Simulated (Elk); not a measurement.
# CdS (Hawleyite) under changes of volume

One of the cells (25.304 Å³/atom); the others are scaled copies at fixed shape and fractional positions:

```
Cd S
1.0
     0.00000    2.93582    2.93582
     2.93582    0.00000    2.93582
     2.93582    2.93582    0.00000
Cd S
1 1
Direct
  0.00000 0.00000 0.00000
  0.75000 0.75000 0.75000
```

| Quantity | Value |
| --- | --- |
| Program | Elk 11.2.3 (patched build) |
| Functional | PBE |
| Potentials or basis | APW+lo converged |
| rgkmax | 10 |
| k mesh | 8 × 8 × 8 |
| Occupations | fermi-dirac, width 0.05 eV |
| Spin | no spin polarisation |

| volume (Å³/atom) | energy over the lowest point (meV/atom) | gap on the mesh (eV) |
| --- | --- | --- |
| 23.319 | ? | ? |
| 23.815 | 37.10 | 1.23 |
| 24.312 | 21.41 | 1.19 |
| 25.304 | 3.29 | 1.10 |
| 25.800 | 0.00 | 1.06 |
| 26.296 | 0.03 | 1.02 |

Q: What does the run at 23.319 Å³/atom give?

A: Energy over the lowest point 57.90 meV/atom; gap on the mesh 1.27 eV.

Worked out: A Birch-Murnaghan fit of order 3 (a polynomial in V^(-2/3)) to the other rows has its minimum at 26.04 Å³/atom with B0 = V·E''(V) = 54 GPa and B' = 4.4. It gives 57.82 meV/atom at 23.319 Å³/atom, against the run's 57.90. A straight line through the other rows of the gap, of slope -2.14 eV per unit of ln V (its deformation potential), extrapolates to 1.28 eV, against the run's 1.27.

Energies are extrapolated to zero smearing.

Caveats: some core charge leaks from the spheres.

Spin-orbit coupling on Cd is left out.

Run times: 6 timed runs behind this (PBE equation of state; inputs of 2 atoms) took 64 s to 1.9 min of wall time each (median 81 s), on 4 threads of Intel Xeon Platinum 8375C (Ice Lake). Launch command: `OMP_NUM_THREADS=4 elk`. The hosts were shared with other jobs.
